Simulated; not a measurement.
# ZrW2 (Fd-3m): reference runs

How does ZrW2 come out in PBE? The cell is run as given and disturbed.

Program: an electronic-structure code. These are calculated values, not measurements. Logs are shortened: lines on timing, memory, paths and dates and some standing lists are left out, and cuts for length are marked.

## 1. Starting point

Symmetry: Fd-3m, No. 227, cubic system. The conventional cell has a = 7.630 Å, b = 7.630 Å, c = 7.630 Å, α = 90.00°, β = 90.00°, γ = 90.00°. W (site symmetry -3m) has 6 W at 2.70 Å as nearest neighbours. Zr (site symmetry -43m) is surrounded by 12 W at 3.16 Å and 4 Zr at 3.30 Å.

## 2. Single point, PBE

Contents of input.yaml:

```yaml
crystal:
  lattice:
    - [0.0, 3.815, 3.815]
    - [3.815, 0.0, 3.815]
    - [3.815, 3.815, 0.0]
  atoms:
    - { symbol: W, position: [0.125, 0.625, 0.125] }
    - { symbol: W, position: [0.125, 0.125, 0.625] }
    - { symbol: W, position: [0.625, 0.125, 0.125] }
    - { symbol: W, position: [0.125, 0.125, 0.125] }
    - { symbol: Zr, position: [0.75, 0.75, 0.75] }
    - { symbol: Zr, position: [0.5, 0.5, 0.5] }
hamiltonian:
  xc: pbe
  pseudopotentials: { kind: paw }
kpoints:
  mp_grid: { grid: [6, 6, 6] }
scf:
  occupations: { method: fermi_dirac, width: 0.05 }
output:
  forces: true
  stress: true
  eigenvalues: true
```

Potentials or basis: built-in PAW.

Run with:

```console
dft run input.yaml --threads 2 --pin off --max-ram 5120MiB --backend cpu --events-out ev --progress --plain --runs-dir out
```

Log:

```text
Warning: RAYON_NUM_THREADS=2 ignored (pool sized by the plan → 2); use --threads N
Engine: dft, x86_64-unknown-linux-gnu
Pseudopotentials: kind: paw
Pseudopotential: W, paw, valence charge 14, recommended cutoff 420 eV (normal), W.paw
Pseudopotential: Zr, paw, valence charge 12, recommended cutoff 420 eV (normal), Zr.paw
Functional definition: PBE
  parameter kappa = 0.804
  parameter beta = 0.06672455060314922
  exchange = pbe_x(kappa = kappa, mu = beta*pi^2/3)
  correlation = pbe_c(beta = beta)
Crystal: 6 atoms, lattice volume = 111.049 Å³
Basis set: ecut = 420 eV, 2109 PW (Γ), exchange–correlation on 80×80×80 points (8 copies of the dense FFT grid, shifted against one another)
Bands: 48, of which v1, the nominal top of the filled ones, is band 40 counted from 1 (39 counted from 0)
Symmetry: 48 space group operations
Space group: Fd-3m (ITA 227), of the structure as read, at distance tolerance 4.8e-5 Å
k-points: 16 of 216
Non-local potential: W, projectors of the file, l = 0: 3, l = 1: 2, l = 2: 2, l = 3: 1
Non-local potential: Zr, projectors of the file, l = 0: 3, l = 1: 2, l = 2: 2, l = 3: 2
PAW form: soft (Blöchl's): semilocal exchange-correlation on the pseudo side does not see the compensation charge
PAW one-centre angular grid: W, 590 points (default); XC on 64 Gauss nodes
PAW one-centre angular grid: Zr, 590 points (default); XC on 64 Gauss nodes
Initial density: superposition of atomic densities (neutral atoms: chi_scale 0, normalization atom), corrected by the library's trained network
Initial wavefunctions: pseudopotential atomic-orbital guess
Functional: x = pbe(κ = 0.804, μ = 0.2195149727645171), c = pbe(β = 0.06672455060314922)
SCF iter   1: F=—  HF=-49907.831714 eV  |F-HF|=—  |Δ(HF+E_count)|=         —  Δρ=2.74e-3  dr2=7.49e-3  ethr=1.77e-3  ⟨swp⟩=4.9  Hψ=2853  notcnv=0  defer=2
preconditioner: auto → Kerker (q_TF=auto, 2.583 Å⁻¹)  [metal: Δε(μ)=0.006 eV  Ē_g=4.191 eV  σ=0.050 eV  W_gap=0.03  n_scr=26 (ndim 8)  ℏωp=19.9 eV  f_vac=0.000  D(μ)=3.78/eV (n_scr^D=26)]
SCF iter   2: F=—  HF=-49907.830017 eV  |F-HF|=—  |Δ(HF+E_count)|=   1.70e-3  Δρ=1.53e-3  dr2=1.92e-3  ethr=9.37e-6  ⟨swp⟩=2.0  Hψ=1520  notcnv=0  defer=2
SCF iter   3: F=—  HF=-49907.829796 eV  |F-HF|=—  |Δ(HF+E_count)|=   2.20e-4  Δρ=4.03e-4  dr2=2.02e-4  ethr=2.40e-6  ⟨swp⟩=1.9  Hψ=880  notcnv=0  defer=2
SCF iter   4: F=—  HF=-49907.829767 eV  |F-HF|=—  |Δ(HF+E_count)|=   2.95e-5  Δρ=6.72e-5  dr2=3.36e-6  ethr=2.52e-7  ⟨swp⟩=2.0  Hψ=1006  notcnv=0  defer=2
SCF iter   5: F=—  HF=-49907.829765 eV  |F-HF|=—  |Δ(HF+E_count)|=   1.76e-6  Δρ=1.02e-5  dr2=9.02e-8  ethr=4.20e-9  ⟨swp⟩=2.8  Hψ=1264  notcnv=0  defer=2
SCF iter   6: F=-49907.829765 eV  HF=-49907.829765 eV  |F-HF|=1.12e-9  |Δ(HF+E_count)|=   4.14e-9  Δρ=2.31e-6  dr2=5.20e-9  ethr=1.13e-10  ⟨swp⟩=4.7  Hψ=3034  notcnv=0
SCF 1 converged in 6 iterations: F = -49907.829765 eV  dr2 = 5.20e-9
SCF converged after 6 iterations
Free energy (F): -49907.829765 eV
Harris-Foulkes:  -49907.829765 eV  (|F-HF|=1.12e-9)
Internal energy: -49907.800406 eV  (E = F + TS)
E sigma→0 (E₀):  -49907.815086 eV
Entropy (-TS):   -0.029359 eV (-4.893 meV/atom)
Fermi energy:    18.201716 eV
--- Per-component energies (eV) ---
  E_band       = -622.428214
  E_kinetic    = 2461.220467
  E_local      = -4189.483482  (includes V_loc(G=0)·N_el)
  E_nonlocal   = 162.096152
  E_hartree    = 1469.340646
  E_xc         = -1389.985727
  E_vxc        = -1335.599401  (∫ρ·V_xc dr)
  E_paw        = -40157.260176  (= ΣΔE_a)
  E_vpaw       = -659.342216  (= ΣTr[D̂ρ^β])
  E_aug_tail   = -0.000203  (compensation charges beyond the density's cutoff)
  E_ewald      = -8263.728083
  E_smearing   = -0.029359  (= −TS)
  E_closure    = -0.000000  (closes the sum)
  Σ components = -49907.829765   (vs F -49907.829765, Δ=0.00e0)
--- Forces (eV/Å), atoms counted from 1 ---
  atom   1  W      0.00000000    -0.00000000    -0.00000000
  atom   2  W      0.00000000    -0.00000000    -0.00000000
  atom   3  W      0.00000000     0.00000000     0.00000000
  atom   4  W      0.00000000    -0.00000000     0.00000000
  atom   5  Zr     0.00000000     0.00000000    -0.00000000
  atom   6  Zr     0.00000000     0.00000000    -0.00000000
  max |Σ_I F_I| component: 9.25e-18 eV/Å
--- Stress (GPa, compression-positive) ---
        1.966224       0.000000       0.000000
       -0.000000       1.966224      -0.000000
        0.000000      -0.000000       1.966224
  P = ⅓ Tr σ = 1.9662 GPa (19.662 kbar)
--- Band table (eV; the first three rows and the last of 16) ---
  k-point 0: bands = ["-55.2793", "-55.1348", "-55.1348", "-55.1348", "-30.1673", "-30.1027", "-20.5719", "-19.8576", "-19.8576", "-19.8576", "-19.6367", "-19.6367", "-19.0804", "-19.0804", "-19.0804", "-18.8967", "-18.8967", "-18.8967", "-8.2811", "-8.2811", "-8.2811", "-8.0657", "-8.0657", "-8.0657", "10.2827", "12.8326", "13.8664", "13.8664", "13.8664", "15.4284", "15.4284", "15.4284", "15.8376", "15.8376", "17.5702", "17.5702", "18.3420", "18.3420", "18.3420", "19.3288", "19.3288", "19.3288", "19.9426", "19.9426", "20.6718", "20.6718", "20.6718", "20.8754"]
  k-point 1: bands = ["-55.2723", "-55.1420", "-55.1348", "-55.1348", "-30.1643", "-30.1059", "-20.5088", "-19.8380", "-19.8290", "-19.8290", "-19.6206", "-19.6206", "-19.1181", "-19.1181", "-19.0804", "-18.9936", "-18.9087", "-18.9087", "-8.2834", "-8.2834", "-8.2743", "-8.0759", "-8.0622", "-8.0622", "10.6065", "13.0691", "13.9912", "14.0238", "14.0238", "15.1508", "15.5205", "15.5205", "15.9651", "15.9651", "17.5761", "17.5761", "17.8716", "18.1041", "18.1041", "19.2753", "19.3500", "19.3500", "19.8258", "19.8258", "20.0387", "20.5965", "20.7316", "20.7316"]
  k-point 2: bands = ["-55.2551", "-55.1595", "-55.1348", "-55.1348", "-30.1570", "-30.1137", "-20.3700", "-19.7784", "-19.7784", "-19.7537", "-19.5492", "-19.5492", "-19.2450", "-19.2345", "-19.2345", "-19.0803", "-18.9242", "-18.9242", "-8.2876", "-8.2876", "-8.2731", "-8.0834", "-8.0556", "-8.0556", "11.4122", "13.4978", "14.3589", "14.3589", "14.4552", "14.6132", "15.8041", "15.8041", "16.3255", "16.3255", "16.9439", "17.3214", "17.3214", "17.6934", "17.6934", "18.2259", "19.4562", "19.4562", "19.5877", "19.5877", "19.6697", "20.4545", "20.7731", "20.7731"]
  k-point 15: bands = ["-55.2075", "-55.2075", "-55.1348", "-55.1348", "-30.1356", "-30.1356", "-19.9806", "-19.9806", "-19.6265", "-19.6265", "-19.4522", "-19.4522", "-19.4297", "-19.4297", "-19.2380", "-19.2380", "-19.0120", "-19.0120", "-8.3153", "-8.3153", "-8.1736", "-8.1736", "-8.0327", "-8.0327", "13.3175", "13.3175", "14.7402", "14.7402", "15.5061", "15.5061", "15.7413", "15.7413", "16.0387", "16.0387", "16.5830", "16.5830", "17.2195", "17.2195", "17.3505", "17.3505", "18.0598", "18.0598", "19.3461", "19.3461", "20.5620", "20.5620", "21.2477", "21.2477"]
```

Run time: 1.4 s. Hardware: 2 threads of INTEL XEON PLATINUM 8581C at 2.30GHz (Emerald Rapids), shared host; peak memory 0.47 GiB.

What came out:

| Property | Result |
| --- | --- |
| Free energy | -49907.8298 eV |
| Pressure | 2.0 GPa |
| Band gap on the k mesh | none (metal or under the smearing width) |

## 3. Single point, PBE (atoms moved at random, drawn with an rms of 0.05 Å)

Contents of input.yaml:

```yaml
crystal:
  lattice:
    - [0.0, 3.815, 3.815]
    - [3.815, 0.0, 3.815]
    - [3.815, 3.815, 0.0]
  atoms:
    - { symbol: W, position: [0.129061, 0.626613, 0.117239] }
    - { symbol: W, position: [0.129361, 0.134751, 0.617474] }
    - { symbol: W, position: [0.611231, 0.129486, 0.128226] }
    - { symbol: W, position: [0.126897, 0.123742, 0.140121] }
    - { symbol: Zr, position: [0.745621, 0.745442, 0.756348] }
    - { symbol: Zr, position: [0.49134, 0.503342, 0.492942] }
hamiltonian:
  xc: pbe
  pseudopotentials: { kind: paw }
kpoints:
  mp_grid: { grid: [6, 6, 6] }
scf:
  occupations: { method: fermi_dirac, width: 0.05 }
output:
  forces: true
  stress: true
  eigenvalues: true
```

Potentials or basis: built-in PAW.

Run with:

```console
dft run input.yaml --threads 2 --pin off --max-ram 5120MiB --backend cpu --events-out ev --progress --plain --runs-dir out
```

Log:

```text
Warning: RAYON_NUM_THREADS=2 ignored (pool sized by the plan → 2); use --threads N
[... 1 set-up line as earlier in the session ...]
[... 69 lines left out ...]
  k-point 1: bands = ["-55.2725", "-55.1381", "-55.1288", "-55.1226", "-30.1637", "-30.1054", "-20.5414", "-19.8507", "-19.8440", "-19.8332", "-19.6265", "-19.6215", "-19.1115", "-19.1023", "-19.0681", "-18.9819", "-18.9007", "-18.8859", "-8.3000", "-8.2814", "-8.2653", "-8.0785", "-8.0662", "-8.0550", "10.6185", "13.0568", "13.9745", "14.0115", "14.0378", "15.1449", "15.5119", "15.5261", "15.9548", "15.9719", "17.5754", "17.5843", "17.8091", "18.0955", "18.1273", "19.2857", "19.3260", "19.3588", "19.7836", "19.7955", "20.0441", "20.5812", "20.7162", "20.7555"]
  k-point 2: bands = ["-55.2563", "-55.1538", "-55.1294", "-55.1227", "-30.1547", "-30.1148", "-20.4066", "-19.7992", "-19.7822", "-19.7712", "-19.5640", "-19.5553", "-19.2362", "-19.2127", "-19.2020", "-19.0684", "-18.9166", "-18.9010", "-8.2955", "-8.2873", "-8.2715", "-8.0712", "-8.0694", "-8.0528", "11.4236", "13.4983", "14.3074", "14.3373", "14.4704", "14.6173", "15.8063", "15.8179", "16.3186", "16.3423", "16.8937", "17.3123", "17.3280", "17.7247", "17.7281", "18.2426", "19.3693", "19.3785", "19.5054", "19.5554", "19.7239", "20.4564", "20.7722", "20.7967"]
  k-point 111: bands = ["-55.2479", "-55.1579", "-55.1304", "-55.1263", "-30.1544", "-30.1155", "-20.3366", "-19.7793", "-19.7635", "-19.6675", "-19.5060", "-19.4612", "-19.4172", "-19.3094", "-19.2861", "-19.0717", "-18.9243", "-18.9152", "-8.3118", "-8.2814", "-8.2704", "-8.0881", "-8.0613", "-8.0363", "11.9735", "13.7827", "14.0822", "14.5332", "14.5582", "14.9435", "15.9412", "15.9739", "16.6056", "16.6481", "16.6824", "17.0088", "17.0129", "17.1404", "17.3852", "17.4201", "19.5815", "19.6193", "19.7379", "19.7829", "20.0121", "20.2828", "20.3963", "20.4764"]
```

Run time: 10 s. Hardware: 2 threads of INTEL XEON PLATINUM 8581C at 2.30GHz (Emerald Rapids), shared host; peak memory 0.73 GiB.

What came out:

* Free energy: -49907.5970 eV
* Pressure: 3.0 GPa
* Largest force: 2.353 eV/Å
* Band gap on the k mesh: none (metal or under the smearing width)

Forces in eV/Å, atoms in the order of the input:
```
W    1.026 -0.538  0.158
W    0.989  0.670 -1.317
W   -1.073  1.283  1.453
W   -1.128 -1.892 -0.829
Zr  -0.050 -0.219  0.363
Zr   0.236  0.696  0.172
```

The run has no spin-orbit coupling, so splittings on W are missing.
